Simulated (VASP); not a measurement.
LuAu under changes of volume

One of the cells (21.782 Å³/atom); the others are scaled copies at fixed shape and fractional positions:

```
Au Lu
1.0
     3.51865    0.00000    0.00000
     0.00000    3.51865    0.00000
     0.00000    0.00000    3.51865
Au Lu
1 1
Direct
  0.00000 0.00000 0.00000
  0.50000 0.50000 0.50000
```

```yaml
Program: VASP 6.6.1
Functional: PBE
Potentials_or_basis: VASP PAW PBE potentials, release 64 (Au, Lu)
Cutoff: 520 eV
k_mesh: 8 × 8 × 8
Occupations: fermi-dirac, width 0.05 eV
Spin: no spin polarisation
```

```tsv
volume (Å³/atom)	energy over the lowest point (meV/atom)	pressure (GPa)
20.074	?	?
20.501	37.65	8.2
20.928	18.97	5.6
21.782	0.80	1.2
22.209	0.00	-0.7
22.636	3.99	-2.4
```

Task: What does the run at 20.074 Å³/atom give?

Result: Energy over the lowest point 63.67 meV/atom; pressure 11.1 GPa.

Worked out: A Birch-Murnaghan fit of order 3 (a polynomial in V^(-2/3)) to the other rows has its minimum at 22.06 Å³/atom with B0 = V·E''(V) = 96 GPa and B' = 4.6. It gives 63.72 meV/atom at 20.074 Å³/atom, against the run's 63.67, and -dE/dV = 11.3 GPa, against 11.1.

Energies are extrapolated to zero smearing.

Time and hardware: 6 timed runs behind this (PBE equation of state; inputs of 2 atoms) took 59 to 76 s of wall time each (median 72 s), on one MPI rank of AMD EPYC 7R43 (Zen 3). Launch command: `mpirun -np 1 vasp_std > vasp.out`. The hosts were shared with other jobs, which can slow a run.
